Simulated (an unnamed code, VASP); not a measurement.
## One calculation of ZnCdTe2, two programs

File INCAR:

```
SYSTEM = ZnCdTe2
ALGO     = Normal         ! electronic algorithm
EDIFF    = 1E-7           ! SCF threshold, eV
ENCUT    = 520            ! plane-wave cutoff, eV
GGA      = PE             ! functional
ISIF     = 2              ! what is computed and relaxed
ISMEAR   = 0              ! smearing method
LASPH    = .TRUE.         ! aspherical terms in the spheres
LCHARG   = .FALSE.        ! write CHGCAR
LREAL    = .FALSE.        ! projectors in reciprocal space
LWAVE    = .FALSE.        ! write WAVECAR
NBANDS   = 26             ! bands
NELM     = 100            ! most SCF steps
PREC     = Accurate       ! precision mode
SIGMA    = 0.1            ! smearing width, eV
```

Contents of KPOINTS:

```
k-points
0
G
  6 6 6
  0 0 0
```

Contents of POSCAR:

```
ZnCdTe2
1.0
    2.3094383185      1.3333548349      7.1290167225
   -2.3094383185      1.3333548349      7.1290167225
    0.0000000000     -2.6667096698      7.1290167225
Zn Cd Te
1 1 2
Direct
    0.5047573871      0.5047573871      0.5047573871
   -0.0009315202     -0.0009315202     -0.0009315202
    0.1293451525      0.1293451525      0.1293451525
    0.6168289807      0.6168289807      0.6168289807
```

Input for the unnamed code:

```yaml
crystal:
  lattice:
    - [2.3094383185, 1.3333548349, 7.1290167225]
    - [-2.3094383185, 1.3333548349, 7.1290167225]
    - [0.0, -2.6667096698, 7.1290167225]
  atoms:
    - { symbol: Zn, position: [0.5047573871, 0.5047573871, 0.5047573871] }
    - { symbol: Cd, position: [-0.0009315202, -0.0009315202, -0.0009315202] }
    - { symbol: Te, position: [0.1293451525, 0.1293451525, 0.1293451525] }
    - { symbol: Te, position: [0.6168289807, 0.6168289807, 0.6168289807] }
basis:
  ecutwfc: 420
kpoints:
  mp_grid: { grid: [6, 6, 6] }
hamiltonian:
  xc: pbe
scf:
  occupations: { method: gaussian, width: 0.1 }
output:
  forces: true
  stress: true
  eigenvalues: true
```

Alike in both runs: task single point; functional PBE; k mesh 6 × 6 × 6; occupations gaussian, width 0.1 eV; no spin polarisation.

|  | VASP | unnamed code |
| --- | --- | --- |
| version | VASP 6.6.1 | unnamed code |
| potentials or method | VASP PAW PBE potentials, release 64 (Zn, Cd, Te) | scalar-relativistic, plane waves, PAW |
| plane-wave cutoff (eV) | 520 | 420 |
| valence electrons in the cell | 36 | 64 |

```csv
,VASP,unnamed code,unnamed code less VASP
gap on the k mesh at the Fermi level (eV),0.81,0.81,+0.003
least direct gap on the mesh (eV),0.81,0.81,+0.003
pressure (GPa),1.1,1.0,-0.10
largest component of the traceless stress (GPa),5.14,5.10,-0.045
rms of the force components (eV/Å),0.787,0.782,-0.0057
```

Atom by atom the forces differ by 0.007 eV/Å (rms over components). The two sets of potentials don't hold the same shells in valence.

Caveats: spin-orbit coupling is left out, which moves the levels of the heavy elements; forces of over 1 eV/Å show positions far from the minimum, so gaps and moduli don't describe the material at rest. A k mesh can miss the band edges.
